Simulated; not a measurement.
# MgTe (P6_3mc): notebook, part 2 of 2

The steps go on from the part before.

## 4. Relaxation of cell and atoms, LDA

input.yaml

```yaml
crystal:
  lattice:
    - [4.52, 0.0, 0.0]
    - [-2.26, 3.9144348251, 0.0]
    - [0.0, 0.0, 7.33]
  atoms:
    - { symbol: Te, position: [0.6666666667, 0.3333333333, 0.885] }
    - { symbol: Te, position: [0.3333333333, 0.6666666667, 0.385] }
    - { symbol: Mg, position: [0.6666666667, 0.3333333333, 0.5] }
    - { symbol: Mg, position: [0.3333333333, 0.6666666667, 0.0] }
hamiltonian:
  xc: lda
  pseudopotentials: { kind: paw }
kpoints:
  mp_grid: { grid: [7, 7, 4] }
scf:
  occupations: { method: fermi_dirac, width: 0.05 }
output:
  forces: true
  stress: true
  eigenvalues: true
relax:
  f_tol: 0.01
  max_steps: 40
  cell: { stress_tol: 0.05 }
```

Potentials or basis: built-in PAW.

Run with:

```sh
dft run input.yaml --threads 2 --pin off --max-ram 5632MiB --backend cpu --events-out ev --progress --plain --runs-dir out
```

The program printed:

```text
Warning: RAYON_NUM_THREADS=2 ignored (pool sized by the plan → 2); use --threads N
Engine: dft, aarch64-unknown-linux-gnu
Pseudopotentials: kind: paw
Pseudopotential: Te, paw, valence charge 16, recommended cutoff 420 eV (normal), Te.paw
Pseudopotential: Mg, paw, valence charge 10, recommended cutoff 420 eV (normal), Mg.paw
Functional definition: SPW92
  exchange = slater_x
  correlation = pw_c
Crystal: 4 atoms, lattice volume = 129.691 Å³
Basis set: ecut = 420 eV, 2539 PW (Γ)
Bands: 32, of which v1, the nominal top of the filled ones, is band 26 counted from 1 (25 counted from 0)
Symmetry: 12 space group operations
Space group: P63mc (ITA 186), of the structure as read, at distance tolerance 5.1e-5 Å
k-points: 24 of 196 (time reversal used)
Non-local potential: Te, projectors of the file, l = 0: 2, l = 1: 2, l = 2: 2, l = 3: 2
Non-local potential: Mg, projectors of the file, l = 0: 3, l = 1: 2, l = 2: 1
PAW form: soft (Blöchl's): semilocal exchange-correlation on the pseudo side does not see the compensation charge
PAW frozen core: Te, regenerated for the run's functional, and the local potential with it (the file was generated under x = pbe(κ = 0.804, μ = 0.2195149727645171), c = pbe(β = 0.06672455060314922))
PAW frozen core: Mg, regenerated for the run's functional, and the local potential with it (the file was generated under x = pbe(κ = 0.804, μ = 0.2195149727645171), c = pbe(β = 0.06672455060314922))
PAW one-centre angular grid: Te, 590 points (default); XC on 64 Gauss nodes
PAW one-centre angular grid: Mg, 110 points (default); XC on 64 Gauss nodes
Initial density: superposition of atomic densities (neutral atoms: chi_scale 0, normalization atom), corrected by the library's trained network
Initial wavefunctions: pseudopotential atomic-orbital guess
Functional: x = slater, c = lda
SCF iter   1: F=—  HF=-17460.979853 eV  |F-HF|=—  |Δ(HF+E_count)|=         —  Δρ=5.06e-3  dr2=1.24e-2  ethr=1.77e-3  ⟨swp⟩=7.2  Hψ=3524  notcnv=0
preconditioner: auto → Resta (q_TF=auto, 2.343 Å⁻¹)  ε∞=3.3  [insulator: Δε(μ)=2.320 eV  Ē_g=8.646 eV  σ=0.050 eV  W_gap=1.00  n_scr=22 (ndim 8)  ℏωp=13.0 eV  f_vac=0.097  D(μ)=0.00/eV (n_scr^D=0)  ε∞_Penn≈3.3]
SCF iter   2: F=—  HF=-17460.971513 eV  |F-HF|=—  |Δ(HF+E_count)|=   8.34e-3  Δρ=2.17e-3  dr2=2.96e-3  ethr=2.39e-5  ⟨swp⟩=2.0  Hψ=1687  notcnv=0  defer=37
SCF iter   3: F=—  HF=-17460.971013 eV  |F-HF|=—  |Δ(HF+E_count)|=   5.00e-4  Δρ=5.80e-4  dr2=3.38e-4  ethr=5.68e-6  ⟨swp⟩=2.0  Hψ=920  notcnv=0  defer=37
SCF iter   4: F=—  HF=-17460.971048 eV  |F-HF|=—  |Δ(HF+E_count)|=   3.49e-5  Δρ=6.13e-5  dr2=6.58e-6  ethr=6.50e-7  ⟨swp⟩=1.0  Hψ=729  notcnv=0  defer=37
SCF iter   5: F=—  HF=-17460.971059 eV  |F-HF|=—  |Δ(HF+E_count)|=   1.12e-5  Δρ=1.64e-5  dr2=4.74e-7  ethr=1.26e-8  ⟨swp⟩=2.3  Hψ=1256  notcnv=0  defer=37
SCF iter   6: F=-17460.971060 eV  HF=-17460.971060 eV  |F-HF|=7.57e-9  |Δ(HF+E_count)|=   2.71e-7  Δρ=4.28e-6  dr2=4.90e-8  ethr=1.92e-10  ⟨swp⟩=9.5  Hψ=3678  notcnv=0
SCF 1 converged in 6 iterations: F = -17460.971060 eV  dr2 = 4.90e-8
[... 34 lines left out ...]
Initial wavefunctions: pseudopotential atomic-orbital guess (no wavefunctions were taken with the density)
iter 1 solved again at ethr=1.22e-7 eV; its pass at ethr=3.10e-3 eV (dr2=6.37e-5 eV) is discarded
SCF iter   1: F=—  HF=-17460.984432 eV  |F-HF|=—  |Δ(HF+E_count)|=         —  Δρ=2.14e-5  dr2=1.49e-8  ethr=1.22e-7  ⟨swp⟩=3.6  Hψ=5685  notcnv=0
eigensolver tolerance schedule: the retry pair's looser diagonalisation over-reported the residual by 4268.92 of it (diagonalisation noise at 0.20 of the residual, at the tolerance the schedule requests for it); recorded, not acted on — ethr = c·dr2/N_el stays at c = 1.0e-1
preconditioner: auto → Resta (q_TF=auto, 2.344 Å⁻¹)  ε∞=3.3  [insulator: Δε(μ)=2.426 eV  Ē_g=8.664 eV  σ=0.050 eV  W_gap=1.00  n_scr=22 (ndim 8)  ℏωp=13.1 eV  f_vac=0.087  D(μ)=0.00/eV (n_scr^D=0)  ε∞_Penn≈3.3]
SCF iter   2: F=—  HF=-17460.984432 eV  |F-HF|=—  |Δ(HF+E_count)|=   3.60e-7  Δρ=1.08e-5  dr2=4.29e-9  ethr=2.87e-11  ⟨swp⟩=3.5  Hψ=1813  notcnv=0
SCF iter   3: F=—  HF=-17460.984432 eV  |F-HF|=—  |Δ(HF+E_count)|=   2.78e-7  Δρ=1.52e-6  dr2=1.98e-10  ethr=8.24e-12  ⟨swp⟩=2.3  Hψ=1119  notcnv=0
SCF iter   4: F=-17460.984432 eV  HF=-17460.984432 eV  |F-HF|=1.46e-11  |Δ(HF+E_count)|=   5.44e-9  Δρ=1.18e-7  dr2=3.14e-11  ethr=1.00e-12  ⟨swp⟩=6.7  Hψ=3308  notcnv=0
SCF 5 converged in 4 iterations: F = -17460.984432 eV  dr2 = 3.14e-11
relax step   5: F+E_penalty+E_count = -17460.98443199 eV  Δ(F+E_penalty+E_count) = +5.491e-5 eV  max|allowed force component| = 1.583e-4 eV/Å  Δτ_max = 0.0000 Å  P = +0.001 GPa  Ω = 129.203 Å³  stress off target by 2.66e-3 GPa  SCF on the basis re-selected at this cell (its energy is not comparable with the rows above)  (4 SCF iters)
basis re-selected at this cell: Δ(F+E_penalty+E_count) = +5.491e-5 eV, ΔP = -0.000 GPa vs the last step (what re-selecting the basis moved, of the pressure what is left beyond the Pulay correction that the steps carried, after the strain that the cell walked since its last selection, with what the two solves' SCF thresholds leave and, on support functions, any second-order correction that the steps lacked; it is no measure of the basis error at this ecutwfc). This SCF's stress stands 2.66e-3 GPa from its target on what of the cell is left free (relax.cell.stress_tol is 5.00e-2 GPa) and its largest allowed force component is 1.58e-4 eV/Å (relax.f_tol is 1.00e-2 eV/Å): within both
SCF converged after 4 iterations
Free energy (F): -17460.984432 eV
Harris-Foulkes:  -17460.984432 eV  (|F-HF|=1.46e-11)
Internal energy: -17460.984432 eV  (E = F + TS)
E sigma→0 (E₀):  -17460.984432 eV
Fermi energy:    5.760546 eV
--- Per-component energies (eV) ---
  E_band       = -1324.406496
  E_kinetic    = 517.115840
  E_local      = -6544.845623  (includes V_loc(G=0)·N_el)
  E_nonlocal   = -415.295560
  E_hartree    = 3114.824019
  E_xc         = -305.727869
  E_vxc        = -285.253083  (∫ρ·V_xc dr)
  E_paw        = -9564.521352  (= ΣΔE_a)
  E_vpaw       = -825.775542  (= ΣTr[D̂ρ^β])
  E_aug_tail   = -0.000421  (compensation charges beyond the density's cutoff)
  E_ewald      = -4264.191747
  E_core_change = 1.658281  (= ΣΔE_core)
  E_smearing   = -0.000000  (= −TS)
  E_closure    = -0.000000  (closes the sum)
  Σ components = -17460.984432   (vs F -17460.984432, Δ=0.00e0)
--- Forces (eV/Å), atoms counted from 1 ---
  atom   1  Te    -0.00000000    -0.00000000     0.00015882
  atom   2  Te     0.00000000     0.00000000     0.00015882
  atom   3  Mg    -0.00000000     0.00000000    -0.00015785
  atom   4  Mg    -0.00000000    -0.00000000    -0.00015785
  max |Σ_I F_I| component: 1.94e-6 eV/Å
--- Stress (GPa, compression-positive) ---
        0.000610       0.000000       0.000000
        0.000000       0.000610       0.000000
        0.000000       0.000000       0.002665
  P = ⅓ Tr σ = 0.0013 GPa (0.013 kbar)
--- Band table (eV; the first three rows and the last of 24) ---
  k-point 0: bands = ["-69.8355", "-69.8355", "-37.2627", "-37.2625", "-37.2619", "-37.2619", "-37.2619", "-37.2619", "-30.5683", "-30.5679", "-30.5678", "-30.5678", "-30.5677", "-30.5677", "-30.5583", "-30.5583", "-30.5577", "-30.5577", "-5.9598", "-5.3047", "1.0737", "3.9881", "3.9881", "4.4955", "4.4955", "4.5049", "6.9309", "7.4298", "9.7769", "9.7769", "10.1681", "10.7915"]
  k-point 1: bands = ["-69.8355", "-69.8355", "-37.2627", "-37.2625", "-37.2619", "-37.2619", "-37.2619", "-37.2619", "-30.5682", "-30.5680", "-30.5678", "-30.5678", "-30.5677", "-30.5677", "-30.5582", "-30.5582", "-30.5578", "-30.5578", "-5.8774", "-5.4174", "1.4316", "3.6581", "4.0557", "4.0557", "4.4137", "4.4137", "7.5893", "7.6622", "9.8075", "9.8075", "9.9156", "10.4843"]
  k-point 2: bands = ["-69.8355", "-69.8355", "-37.2626", "-37.2626", "-37.2619", "-37.2619", "-37.2619", "-37.2619", "-30.5681", "-30.5681", "-30.5678", "-30.5678", "-30.5678", "-30.5678", "-30.5580", "-30.5580", "-30.5580", "-30.5580", "-5.6621", "-5.6621", "2.3866", "2.3866", "4.2276", "4.2276", "4.2276", "4.2276", "7.9401", "7.9401", "10.0344", "10.0344", "10.0344", "10.0344"]
  k-point 23: bands = ["-69.8355", "-69.8355", "-37.2626", "-37.2626", "-37.2620", "-37.2620", "-37.2619", "-37.2619", "-30.5683", "-30.5683", "-30.5677", "-30.5677", "-30.5673", "-30.5673", "-30.5580", "-30.5580", "-30.5579", "-30.5579", "-5.1671", "-5.1671", "1.3919", "1.3919", "2.5769", "2.5769", "3.8179", "3.8179", "8.3216", "8.3216", "9.6370", "9.6370", "10.8383", "10.8383"]
--- Relaxed structure (4 steps of the walk, 4 accepted, 1 SCFs on fresh bases) ---
  F+E_penalty+E_count = -17460.98443199 eV   max|allowed force component| = 1.583e-4 eV/Å   (the final SCF, on the basis selected at the relaxed cell)
  cell:  # Å, volume = 129.2031 Å³
    - [4.509285402427496, 0.0, -1.1465258107379533e-34]
    - [-2.254642701213748, 3.905155711416547, -1.0115298415400556e-19]
    - [7.437198400632989e-34, -1.8941466826680021e-19, 7.337139089804101]
  atoms:
    - { symbol: Te, position: [0.6666666666666665, 0.33333333333333326, 0.88073755358582] }
    - { symbol: Te, position: [0.33333333333333326, 0.6666666666666665, 0.3807375535858199] }
    - { symbol: Mg, position: [0.6666666666666665, 0.33333333333333326, 0.5042624464141802] }
    - { symbol: Mg, position: [0.33333333333333326, 0.6666666666666665, 0.004262446414180096] }
```

Run time: 20 s. Hardware: 2 threads of Arm Neoverse V2, shared host; peak memory 0.37 GiB.

Results:

| Item | Value |
| --- | --- |
| Free energy | -17460.9844 eV |
| Relaxed volume | 32.30 Å³/atom |
| Relaxed cell | a = 4.509 Å, b = 4.509 Å, c = 7.337 Å, α = 90.00°, β = 90.00°, γ = 120.00° |
| Space group after relaxing (to 0.05 Å) | P6_3mc (No. 186) |
| Energy gained by relaxing | 3.3 meV/atom |
| Ionic steps | 5 |
| Pressure after relaxing | 0.0 GPa |
| Band gap on the k mesh | 2.43 eV, direct |

The path:
```
step  energy change (eV)  largest force (eV/Å)  volume (Å³)
   1              0.0000                0.2194       129.69
   2             -0.0080                0.1514       128.65
   3             -0.0133                0.0163       129.35
   4             -0.0134                0.0002       129.20
   5             -0.0134                0.0002       129.20
```

Final structure:
```yaml
crystal:
  lattice:
    - [4.50929, 0.00000, 0.00000]
    - [-2.25464, 3.90516, 0.00000]
    - [0.00000, 0.00000, 7.33714]
  atoms:
    - { symbol: Te, position: [0.66667, 0.33333, 0.88074] }
    - { symbol: Te, position: [0.33333, 0.66667, 0.38074] }
    - { symbol: Mg, position: [0.66667, 0.33333, 0.50426] }
    - { symbol: Mg, position: [0.33333, 0.66667, 0.00426] }
```

Levels at points of the mesh, in eV from the valence-band top:
```csv
k point,band 23,band 24,band 25,band 26,band 27,band 28,band 29,band 30
"(0.00, 0.00, 0.00)",-0.52,-0.01,-0.01,0.00,2.43,2.92,5.27,5.27
"(0.00, 0.00, -0.50)",-0.28,-0.28,-0.28,-0.28,3.44,3.44,5.53,5.53
```

Caveat: odd divisions of the mesh miss points on the zone boundary, where band edges often lie, so the gap on the mesh can be too wide; the plane-wave basis is chosen anew once the cell has moved, so the energies of steps on either side of that aren't comparable; spin-orbit coupling is left out, which moves the levels of the heavy elements; the PAW data sets come from PBE, with cores solved anew for the run's functional, which leaves a small shift of forces and pressure.

## 5. Relaxation of cell and atoms, PBEsol

input.yaml: that of step 4 with these lines changed.

```diff
@@ -11,3 +11,3 @@
 hamiltonian:
-  xc: lda
+  xc: pbesol
   pseudopotentials: { kind: paw }
```

Run with:

```sh
dft run input.yaml --threads 2 --pin off --max-ram 5632MiB --backend cpu --events-out ev --progress --plain --runs-dir out
```

It took 22 s on 2 threads of Arm Neoverse V2, shared host; peak memory 0.4 GiB.

The run converged. Its results:

- Free energy: -17630.4340 eV
- Relaxed volume: 33.38 Å³/atom
- Relaxed cell: a = 4.562 Å, b = 4.562 Å, c = 7.407 Å, α = 90.00°, β = 90.00°, γ = 120.00°
- Space group after relaxing (to 0.05 Å): P6_3mc (No. 186)
- Energy gained by relaxing: 6.6 meV/atom
- Ionic steps: 5
- Pressure after relaxing: 0.0 GPa
- Band gap on the k mesh: 2.38 eV, direct

The path:
```tsv
step	energy change (eV)	largest force (eV/Å)	volume (Å³)
1	0.0000	0.2250	129.69
2	-0.0205	0.1125	135.09
3	-0.0259	0.0027	133.65
4	-0.0260	0.0010	133.52
5	-0.0263	0.0010	133.52
```

Final structure:
```
Te Mg
1.0
     4.56240    0.00000    0.00000
    -2.28120    3.95115    0.00000
     0.00000    0.00000    7.40653
Te Mg
2 2
Direct
  0.66667 0.33333 0.88103
  0.33333 0.66667 0.38103
  0.66667 0.33333 0.50397
  0.33333 0.66667 0.00397
```

Levels at points of the mesh, in eV from the valence-band top:
| k point | band 22 | band 23 | band 24 | band 25 | band 26 | band 27 | band 28 | band 29 | band 30 | band 31 |
| --- | --- | --- | --- | --- | --- | --- | --- | --- | --- | --- |
| (0.00, 0.00, 0.00) | -0.52 | -0.52 | -0.02 | -0.02 | 0.00 | 2.38 | 2.91 | 5.25 | 5.25 | 5.65 |
| (0.00, 0.00, -0.50) | -2.04 | -0.28 | -0.28 | -0.28 | -0.28 | 3.40 | 3.40 | 5.50 | 5.50 | 5.50 |

Caveat: odd divisions of the mesh miss points on the zone boundary, where band edges often lie, so the gap on the mesh can be too wide; the plane-wave basis is chosen anew once the cell has moved, so the energies of steps on either side of that aren't comparable; spin-orbit coupling is left out, which moves the levels of the heavy elements; the PAW data sets come from PBE, with cores solved anew for the run's functional, which leaves a small shift of forces and pressure.

## 6. The runs side by side

```csv
task,level,cell,smearing,gap on the mesh (eV),pressure (GPa),relaxed volume (Å³/atom)
single point,PBE,as given,gaussian 0.011 eV,2.56,2.4,-
relaxation of cell and atoms,PBE,relaxed,fermi-dirac 0.05 eV,2.37,0.0,34.51
relaxation of cell and atoms,LDA,relaxed,fermi-dirac 0.05 eV,2.43,0.0,32.30
relaxation of cell and atoms,PBEsol,relaxed,fermi-dirac 0.05 eV,2.38,0.0,33.38
```

Alike in all rows: potentials or basis built-in PAW; no spin polarisation; k mesh 7 × 7 × 4; cutoff (eV) 420.

Caveats: odd divisions of the mesh miss points on the zone boundary, where band edges often lie, so the gap on the mesh can be too wide; spin-orbit coupling is left out, which moves the levels of the heavy elements; the plane-wave basis is chosen anew once the cell has moved, so the energies of steps on either side of that aren't comparable (some runs); the PAW data sets come from PBE, with cores solved anew for the run's functional, which leaves a small shift of forces and pressure (some runs).

Total energies depend on the potentials used, so only differences within one code and one set of settings carry meaning.
